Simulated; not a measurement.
TlSbTe2, one cell by several methods

```yaml
crystal:
  lattice:
    - [2.19037, 1.26461, 7.76767]
    - [-2.19037, 1.26461, 7.76767]
    - [0.00000, -2.52923, 7.76767]
  atoms:
    - { symbol: Tl, position: [0.00000, 0.00000, 0.00000] }
    - { symbol: Sb, position: [0.50000, 0.50000, 0.50000] }
    - { symbol: Te, position: [0.24300, 0.24300, 0.24300] }
    - { symbol: Te, position: [0.75700, 0.75700, 0.75700] }
```

Atoms are numbered in the order listed.

The cell is COD entry 2310909, as deposited and not checked against the literature; nothing was relaxed. The listed cell was then made from it by scaling, straining or moving an atom.

Spin–orbit coupling is left out, though it moves levels of the heavy atoms by tenths of an eV or more.

All numbers are computed: DFT, PBEsol, PAW with the program's default frozen-core files, scalar-relativistic; DFT, PBEsol, all-electron LAPW, scalar-relativistic.

For PAW: a Γ-centred 9×9×9 k mesh, Fermi–Dirac smearing of 0.05 eV, cutoff 420 eV, no spin polarisation; the PAW files were made with PBE, and the program remakes their frozen cores for this functional. LAPW targets a basis error of 1 meV/atom. The runs share mesh, smearing and spin set-up. Plane-wave (PAW) pressures include the program's estimate of the Pulay term.

Stress and pressure are positive in compression.

The change that made this cell: equal xx and yy strain of -1 %.

PAW results:

```tsv
quantity	PAW
pressure (GPa)	-0.28
stress xx (GPa)	0.02
stress zz (GPa)	-0.87
force on Te3, z (eV/Å)	-0.258
```

(1) What does full-potential LAPW give for the same quantities?

Answers

(1) 
```tsv
quantity	LAPW
pressure (GPa)	-0.26
stress xx (GPa)	0.04
stress zz (GPa)	-0.85
force on Te3, z (eV/Å)	-0.256
```

Cost: of two timed runs behind this (inputs of 4 atoms), the shorter took 29 s of wall time and the longer 2.7 min, on one thread of Arm Neoverse V1. Launch command: `dft run input.yaml --threads 1 --pin off --max-ram 4096MiB --backend cpu --events-out ev --progress --plain --runs-dir out`. The hosts were shared, and the program was a development build.
